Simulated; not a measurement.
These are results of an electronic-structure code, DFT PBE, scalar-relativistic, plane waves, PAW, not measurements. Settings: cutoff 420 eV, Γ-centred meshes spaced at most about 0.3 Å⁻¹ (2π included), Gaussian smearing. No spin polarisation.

These are static total energies at zero pressure.

Two relaxed structures of WF6:

1.

```
CELL_PARAMETERS angstrom
-3.40883 3.40883 3.40883
3.40883 -3.40883 3.40883
3.40883 3.40883 -3.40883
ATOMIC_POSITIONS crystal
W 0.00000 0.00000 0.00000
F 0.00000 0.72795 0.72795
F 0.00000 0.27205 0.27205
F 0.72795 0.72795 0.00000
F 0.27205 0.27205 0.00000
F 0.72795 0.00000 0.72795
F 0.27205 0.00000 0.27205
```

2.

```
CELL_PARAMETERS angstrom
6.37687 0.00000 0.00000
0.00000 6.37687 0.00000
0.00000 0.00000 7.27259
ATOMIC_POSITIONS crystal
W 0.50000 0.50000 0.50000
W 0.00000 0.00000 0.00000
F 0.50000 0.50000 0.75492
F 0.50000 0.50000 0.24508
F 0.76817 0.38711 0.50000
F 0.23183 0.61289 0.50000
F 0.61289 0.76817 0.50000
F 0.38711 0.23183 0.50000
F 0.00000 0.00000 0.74508
F 0.00000 0.00000 0.25492
F 0.26817 0.11289 0.00000
F 0.88711 0.26817 0.00000
F 0.11289 0.73183 0.00000
F 0.73183 0.88711 0.00000
```

Question: Which is lower in energy, and by how much?

Answer: They are level within the accuracy (2 meV/atom apart, with cell 2 the lower in these runs). Cell 1 has space group Im-3m (No. 229), 22.6 Å³/atom and a gap of 5.23 eV on its mesh; cell 2 has space group P4/mnc (No. 128), 21.1 Å³/atom and a gap of 5.17 eV. In cell 1, W has 6 F at 1.85 Å; F is surrounded by 1 W at 1.85 Å. In cell 2, W is surrounded by 6 F at 1.85–1.86 Å; F on a site of symmetry 4 is surrounded by 1 W at 1.85 Å; F on a site of symmetry m has 1 W at 1.86 Å. Both come from invented guesses. The lowest form computed isn't among them: it has space group Pnma (No. 62), 19.6 Å³/atom, is reached from a Materials Project cell and lies 4 meV/atom below the best shown.

Weakly bound directions are ill-defined at this level, which has no dispersion term (Im-3m, P4/mnc), and this can change margins and order among such cells. Spin–orbit coupling, which can matter for W, is left out. Kohn–Sham gaps at this level usually fall short of measured ones. Cells relaxed within their symmetry can be saddle points. Some structure types and database cells were kept out of the candidates from the start, so a known form may be missing.
